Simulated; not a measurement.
# CeCo2Ge2 (I4/mmm): reference runs

Aim: a first look at CeCo2Ge2 with PBE, on the cell as given.

All numbers are computed with an electronic-structure code; they aren't measurements. Logs are shortened: lines on timing, memory, paths and dates and some standing lists are left out, and cuts for length are marked.

### Step 1. The crystal as given

Symmetry: I4/mmm, No. 139, tetragonal system. Conventional cell: a = 4.144 Å, b = 4.144 Å, c = 9.625 Å, α = 90.00°, β = 90.00°, γ = 90.00°. Around Ce (site symmetry 4/mmm) lie 8 Co at 3.18 Å and 10 Ge at 3.21 to 3.50 Å. Ge (site symmetry 4mm) is surrounded by 4 Co at 2.34 Å and 1 Ge at 2.63 Å. Co (site symmetry -4m2) has 4 Ge at 2.34 Å as nearest neighbours.

The cell is a database's computed one.

### Step 2. Single point, PBE, collinear spin, ferromagnetic start

File input.yaml:

```yaml
crystal:
  lattice:
    - [-2.0718283157, 2.0718283157, 4.8125085175]
    - [2.0718283157, -2.0718283157, 4.8125085175]
    - [2.0718283157, 2.0718283157, -4.8125085175]
  atoms:
    - { symbol: Ce, position: [0.0, 0.0, 0.0], spin: 1.0 }
    - { symbol: Ge, position: [0.36361804, 0.36361804, 0.0] }
    - { symbol: Ge, position: [0.63638196, 0.63638196, 0.0] }
    - { symbol: Co, position: [0.25, 0.75, 0.5], spin: 2.0 }
    - { symbol: Co, position: [0.75, 0.25, 0.5], spin: 2.0 }
hamiltonian:
  xc: pbe
  pseudopotentials: { kind: paw }
magnetization:
  spin_polarized: true
kpoints:
  mp_grid: { grid: [9, 9, 9] }
scf:
  occupations: { method: fermi_dirac, width: 0.05 }
output:
  forces: true
  stress: true
  eigenvalues: true
```

Potentials or basis: built-in PAW.

Run with:

```console
$ dft run input.yaml --threads 2 --pin off --max-ram 5120MiB --backend cpu --events-out ev --progress --plain --runs-dir out
```

What it wrote:

```text
Warning: RAYON_NUM_THREADS=2 ignored (pool sized by the plan → 2); use --threads N
Engine: dft, aarch64-unknown-linux-gnu
Pseudopotentials: kind: paw
Pseudopotential: Ce, paw, valence charge 12, recommended cutoff 420 eV (normal), Ce.paw
Pseudopotential: Ge, paw, valence charge 14, recommended cutoff 420 eV (normal), Ge.paw
Pseudopotential: Co, paw, valence charge 17, recommended cutoff 420 eV (normal), Co.paw
Functional definition: PBE
  parameter kappa = 0.804
  parameter beta = 0.06672455060314922
  exchange = pbe_x(kappa = kappa, mu = beta*pi^2/3)
  correlation = pbe_c(beta = beta)
Crystal: 5 atoms, lattice volume = 82.630 Å³
Basis set: ecut = 420 eV, 1637 PW (Γ), exchange–correlation on 80×80×80 points (8 copies of the dense FFT grid, shifted against one another)
Bands: 48, of which v1, the nominal top of the filled ones, is band 37 counted from 1 (36 counted from 0)
Symmetry: 16 space group operations
Space group: I4/mmm (ITA 139), of the structure as read, at distance tolerance 4.4e-5 Å
Magnetic group: BNS 139.531 (UNI 1191), of the structure as read, at distance tolerance 4.4e-5 Å
k-points: 75 of 729
Non-local potential: Ce, projectors of the file, l = 0: 3, l = 1: 2, l = 2: 2, l = 3: 3
Non-local potential: Ge, projectors of the file, l = 0: 2, l = 1: 2, l = 2: 3, l = 3: 1
Non-local potential: Co, projectors of the file, l = 0: 3, l = 1: 2, l = 2: 3, l = 3: 1
PAW form: soft (Blöchl's): semilocal exchange-correlation on the pseudo side does not see the compensation charge
PAW one-centre angular grid: Ce, 590 points (default); XC on 64 Gauss nodes
PAW one-centre angular grid: Ge, 590 points (default); XC on 64 Gauss nodes
PAW one-centre angular grid: Co, 590 points (default); XC on 64 Gauss nodes
Initial density: superposition of atomic densities (chi_scale 0.1, normalization cell, long waves kept (reshape's long-wave potential 0.00 eV rms))
Starting moments: Σ|m| = 5 μB on 3 of 5 sites
Initial wavefunctions: pseudopotential atomic-orbital guess
Functional: x = pbe(κ = 0.804, μ = 0.2195149727645171), c = pbe(β = 0.06672455060314922)
SCF iter   1: F=—  HF=-25420.642946 eV  |F-HF|=—  |Δ(HF+E_count)|=         —  Δρ=1.17e-1 (↑1.17e-1 ↓6.35e-2)  dr2=7.93e0  dr2_m=3.28e0  M=1.926 μB ∫|m|=2.318 μB  β_m=0.30  ethr=3.10e-3  ⟨swp⟩=4.6  Hψ=28509  notcnv=0
Mixer restart at iter 1: flushing history
preconditioner: auto → Kerker (q_TF=auto, 2.679 Å⁻¹)  [metal: Δε(μ)=0.003 eV  Ē_g=13.349 eV  σ=0.050 eV  W_gap=0.02  n_scr=32 (ndim 8)  ℏωp=30.6 eV  f_vac=0.001  D(μ)=5.22/eV (n_scr^D=52)]
spin=Collinear: Kerker preconditioning applied to the charge; magnetization (m = ρ↑ − ρ↓) channel mixes plain (no charge-response kernel on spin).
SCF iter   2: F=—  HF=-25418.725861 eV  |F-HF|=—  |Δ(HF+E_count)|=    1.92e0  Δρ=6.46e-2 (↑6.18e-2 ↓6.46e-2)  dr2=3.48e0  dr2_m=1.72e0  M=1.871 μB ∫|m|=2.259 μB  β_m=0.50  ethr=3.10e-3  ⟨swp⟩=3.9  Hψ=15419  notcnv=0  defer=84
SCF iter   3: F=—  HF=-25420.235547 eV  |F-HF|=—  |Δ(HF+E_count)|=    1.51e0  Δρ=3.95e-2 (↑3.95e-2 ↓3.74e-2)  dr2=1.01e0  dr2_m=8.39e-1  M=1.517 μB ∫|m|=1.968 μB  β_m=0.75  ethr=3.10e-3  ⟨swp⟩=4.2  Hψ=19184  notcnv=0  defer=50
[... 9 lines left out ...]
Mixer restart at iter 12: flushing history
SCF iter  13: F=—  HF=-25420.699978 eV  |F-HF|=—  |Δ(HF+E_count)|=   7.60e-1  Δρ=1.99e-2 (↑1.38e-2 ↓1.99e-2)  dr2=2.13e-2  dr2_m=2.15e-1  M=-1.576 μB ∫|m|=1.604 μB  β_m=1.00  ethr=6.76e-5  ⟨swp⟩=3.5  Hψ=17124  notcnv=0  defer=8
SCF iter  14: F=—  HF=-25420.706971 eV  |F-HF|=—  |Δ(HF+E_count)|=   6.99e-3  Δρ=1.33e-2 (↑1.33e-2 ↓2.19e-3)  dr2=9.84e-2  dr2_m=2.83e-2  M=-1.607 μB ∫|m|=1.696 μB  β_m=1.00  ethr=2.88e-5  ⟨swp⟩=2.8  Hψ=16102  notcnv=0  defer=6
SCF iter  15: F=—  HF=-25420.759603 eV  |F-HF|=—  |Δ(HF+E_count)|=   5.26e-2  Δρ=2.04e-2 (↑1.10e-2 ↓2.04e-2)  dr2=4.62e-1  dr2_m=1.83e-2  M=-1.666 μB ∫|m|=1.772 μB  β_m=0.66  ethr=2.88e-5  ⟨swp⟩=3.8  Hψ=18465  notcnv=0  defer=6  recentre
SCF iter  16: F=—  HF=-25420.698539 eV  |F-HF|=—  |Δ(HF+E_count)|=   6.11e-2  Δρ=2.20e-3 (↑2.20e-3 ↓1.11e-3)  dr2=2.21e-3  dr2_m=1.51e-3  M=-1.625 μB ∫|m|=1.757 μB  β_m=0.87  ethr=2.88e-5  ⟨swp⟩=3.2  Hψ=17576  notcnv=0  defer=6
SCF iter  17: F=—  HF=-25420.698724 eV  |F-HF|=—  |Δ(HF+E_count)|=   1.85e-4  Δρ=1.07e-3 (↑5.10e-4 ↓1.07e-3)  dr2=8.86e-4  dr2_m=2.14e-4  M=-1.580 μB ∫|m|=1.723 μB  β_m=0.94  ethr=2.98e-6  ⟨swp⟩=2.0  Hψ=14096  notcnv=0  defer=6
SCF iter  18: F=—  HF=-25420.728302 eV  |F-HF|=—  |Δ(HF+E_count)|=         —  Δρ=3.93e-3 (↑2.60e-3 ↓3.93e-3)  dr2=1.47e-3  dr2_m=7.32e-3  M=-1.498 μB ∫|m|=1.646 μB  β_m=1.00  ethr=1.20e-6  ⟨swp⟩=2.0  Hψ=10644  notcnv=0  defer=6
Mixer restart at iter 18: flushing history
SCF iter  19: F=—  HF=-25420.677097 eV  |F-HF|=—  |Δ(HF+E_count)|=         —  Δρ=1.36e-3 (↑1.36e-3 ↓1.12e-3)  dr2=9.03e-4  dr2_m=7.43e-4  M=-1.479 μB ∫|m|=1.632 μB  β_m=1.00  ethr=6.76e-5  ⟨swp⟩=2.1  Hψ=8622  notcnv=0  defer=6
Mixer restart at iter 19: flushing history
SCF iter  20: F=—  HF=-25420.703368 eV  |F-HF|=—  |Δ(HF+E_count)|=         —  Δρ=9.84e-3 (↑9.47e-3 ↓9.84e-3)  dr2=3.05e-3  dr2_m=6.90e-2  M=-1.245 μB ∫|m|=1.458 μB  ethr=6.76e-5  ⟨swp⟩=2.1  Hψ=10071  notcnv=0  defer=6
Mixer restart at iter 20: flushing history
SCF iter  21: F=—  HF=-25420.717223 eV  |F-HF|=—  |Δ(HF+E_count)|=         —  Δρ=1.78e-5 (↑1.78e-5 ↓1.76e-5)  dr2=8.33e-7  dr2_m=8.01e-9  M=0.649 μB ∫|m|=2.115 μB  β_m=0.94  ethr=1.39e-9  ⟨swp⟩=5.8  Hψ=22216  notcnv=0  defer=4
SCF iter  22: F=—  HF=-25420.717223 eV  |F-HF|=—  |Δ(HF+E_count)|=   2.71e-7  Δρ=3.87e-5 (↑3.87e-5 ↓3.57e-5)  dr2=2.55e-6  dr2_m=9.50e-9  M=0.649 μB ∫|m|=2.115 μB  β_m=0.64  ethr=1.13e-9  ⟨swp⟩=2.0  Hψ=14082  notcnv=0  defer=4  recentre
SCF iter  23: F=—  HF=-25420.717223 eV  |F-HF|=—  |Δ(HF+E_count)|=   2.26e-7  Δρ=6.74e-6 (↑5.65e-6 ↓6.74e-6)  dr2=7.81e-8  dr2_m=1.29e-8  M=0.649 μB ∫|m|=2.115 μB  β_m=0.77  ethr=1.13e-9  ⟨swp⟩=2.0  Hψ=12848  notcnv=0  defer=4
SCF iter  24: F=—  HF=-25420.717223 eV  |F-HF|=—  |Δ(HF+E_count)|=   2.09e-8  Δρ=3.11e-6 (↑1.89e-6 ↓3.11e-6)  dr2=1.73e-8  dr2_m=7.57e-10  M=0.649 μB ∫|m|=2.115 μB  β_m=0.83  ethr=1.06e-10  ⟨swp⟩=2.0  Hψ=12704  notcnv=0  defer=4
SCF iter  25: F=-25420.717223 eV  HF=-25420.717223 eV  |F-HF|=2.62e-9  |Δ(HF+E_count)|=   3.33e-9  Δρ=1.40e-6 (↑5.93e-7 ↓1.40e-6)  dr2=1.80e-9  dr2_m=2.70e-10  M=0.649 μB ∫|m|=2.115 μB  ethr=2.34e-11  ⟨swp⟩=3.0  Hψ=24326  notcnv=0
SCF 1 converged in 25 iterations: F = -25420.717223 eV  dr2 = 1.80e-9
SCF converged after 25 iterations
Magnetization: 0.6494 μB (37.3247 up, 36.6753 down)
Absolute magnetization: 2.1151 μB (∫|ρ↑−ρ↓|, with the PAW one-centre terms)
Spin contamination: 0.5002 ħ² per cell (⟨S²⟩ above its minimum at these occupations)
Per-site moments (μB) at R_I (Å): [(-0.5659302361247569, 1.309811382344045), (-0.005057994952478191, 0.9663757944331701), (-0.005057994952478155, 0.9663757944331701), (0.6738572280737253, 0.9663757944331701), (0.6738572280737253, 0.9663757944331701)]
Free energy (F): -25420.717223 eV
Harris-Foulkes:  -25420.717223 eV  (|F-HF|=2.62e-9)
Internal energy: -25420.669541 eV  (E = F + TS)
E sigma→0 (E₀):  -25420.693382 eV
Entropy (-TS):   -0.047682 eV (-9.536 meV/atom)
Fermi energy:    15.001298 eV
--- Per-component energies (eV) ---
  E_band       = -703.841629
  E_kinetic    = 1510.606411
  E_local      = -12249.312200  (includes V_loc(G=0)·N_el)
  E_nonlocal   = 1706.315236
  E_hartree    = 5348.865975
  E_xc         = -696.314039
  E_vxc        = -792.665819  (∫ρ·V_xc dr)
  E_paw        = -12552.648843  (= ΣΔE_a)
  E_vpaw       = -1576.517859  (= ΣTr[D̂ρ^β])
  E_aug_tail   = 0.000847  (compensation charges beyond the density's cutoff)
  E_ewald      = -8488.182927
  E_smearing   = -0.047682  (= −TS)
  E_closure    = 0.000000  (closes the sum)
  Σ components = -25420.717223   (vs F -25420.717223, Δ=0.00e0)
--- Forces (eV/Å), atoms counted from 1 ---
  atom   1  Ce     0.00000000     0.00000000     0.00000000
  atom   2  Ge    -0.00000000     0.00000000     0.34761094
  atom   3  Ge    -0.00000000     0.00000000    -0.34761094
  atom   4  Co     0.00000000     0.00000000     0.00000000
  atom   5  Co     0.00000000     0.00000000     0.00000000
  max |Σ_I F_I| component: 6.25e-17 eV/Å
--- Stress (GPa, compression-positive) ---
       -0.033451      -0.000000      -0.000000
       -0.000000      -0.033451      -0.000000
       -0.000000      -0.000000       2.896660
  P = ⅓ Tr σ = 0.9433 GPa (9.433 kbar)
--- Band table (eV; the first three rows and the last of 150) ---
  k-point 0 ↑: bands = ["-80.0148", "-80.0108", "-43.4249", "-43.4249", "-43.3978", "-43.3978", "-43.1268", "-43.1214", "-19.2298", "-9.1019", "-9.0496", "-9.0496", "-9.0038", "-9.0038", "-8.9901", "-8.9883", "-8.9729", "-8.9708", "-8.9540", "-2.1175", "-1.9765", "-1.9765", "3.9283", "7.6510", "9.7848", "12.0885", "12.1284", "12.1284", "12.8051", "12.8051", "13.2521", "13.5472", "13.8507", "13.8507", "13.9770", "14.0323", "14.0958", "14.6057", "15.4163", "15.4163", "15.6712", "15.7638", "15.7777", "15.8005", "15.8005", "17.8587", "17.8587", "18.2252"]
  k-point 1 ↑: bands = ["-80.0146", "-80.0110", "-43.4253", "-43.4215", "-43.4014", "-43.3976", "-43.1264", "-43.1217", "-19.2257", "-9.1021", "-9.0509", "-9.0502", "-9.0047", "-9.0033", "-8.9896", "-8.9871", "-8.9728", "-8.9700", "-8.9547", "-2.1102", "-2.0329", "-2.0072", "4.1686", "7.5756", "9.9701", "11.6834", "12.1863", "12.1886", "12.2877", "12.6825", "13.5500", "13.6100", "13.7113", "13.8580", "13.8673", "13.9865", "14.3533", "14.6055", "15.3406", "15.5034", "15.6935", "15.7746", "15.7881", "15.8050", "15.8460", "16.5666", "18.2024", "18.8865"]
  k-point 2 ↑: bands = ["-80.0140", "-80.0116", "-43.4262", "-43.4128", "-43.4103", "-43.3969", "-43.1256", "-43.1225", "-19.2154", "-9.1027", "-9.0548", "-9.0516", "-9.0068", "-9.0018", "-8.9883", "-8.9844", "-8.9717", "-8.9685", "-8.9567", "-2.1455", "-2.0922", "-2.0842", "4.7370", "7.4449", "10.0917", "11.1564", "11.3933", "12.3542", "12.4465", "12.6586", "13.4169", "13.6512", "13.7021", "13.7169", "13.8045", "14.1037", "14.4945", "14.6895", "15.1844", "15.6132", "15.7296", "15.7463", "15.7683", "15.7816", "15.9232", "15.9712", "18.6084", "19.0645"]
  k-point 74 ↓: bands = ["-79.2120", "-79.2081", "-42.5650", "-42.5650", "-42.5386", "-42.5386", "-42.4949", "-42.4896", "-19.4964", "-9.1091", "-9.0595", "-9.0591", "-8.9973", "-8.9969", "-8.9961", "-8.9838", "-8.9680", "-8.9662", "-8.9645", "-2.4367", "-2.2490", "-2.1961", "5.4641", "5.5841", "10.9514", "12.2170", "12.2718", "12.3053", "12.6422", "13.1077", "13.2548", "13.3100", "14.3120", "14.4427", "14.5192", "15.0650", "15.2037", "15.2917", "15.4170", "15.4825", "15.5505", "15.6351", "15.8880", "16.2874", "16.6053", "17.8984", "18.0187", "18.3418"]
```

Run time: 50 s. Hardware: 2 threads of Arm Neoverse V2, shared host; peak memory 0.91 GiB.

Results:

* Free energy: -25420.7172 eV
* Pressure: 0.9 GPa
* Band gap on the k mesh: none (metal or under the smearing width)
* Net moment: 0.65 μB per cell
* Absolute moment: 2.12 μB per cell
* Site moments: Ce -0.57; Ge -0.01; Co +0.67 μB

Stress tensor (GPa, compression positive):
```
-0.03  0.00  0.00
 0.00 -0.03  0.00
 0.00  0.00  2.90
```

Caveat: the magnetic or orbital state may not be the lowest; spin-orbit coupling is left out, which moves the levels of the heavy elements; without U or exact exchange the f levels are misplaced, which can close gaps and shift moments and volumes; the starting moments weren't kept.
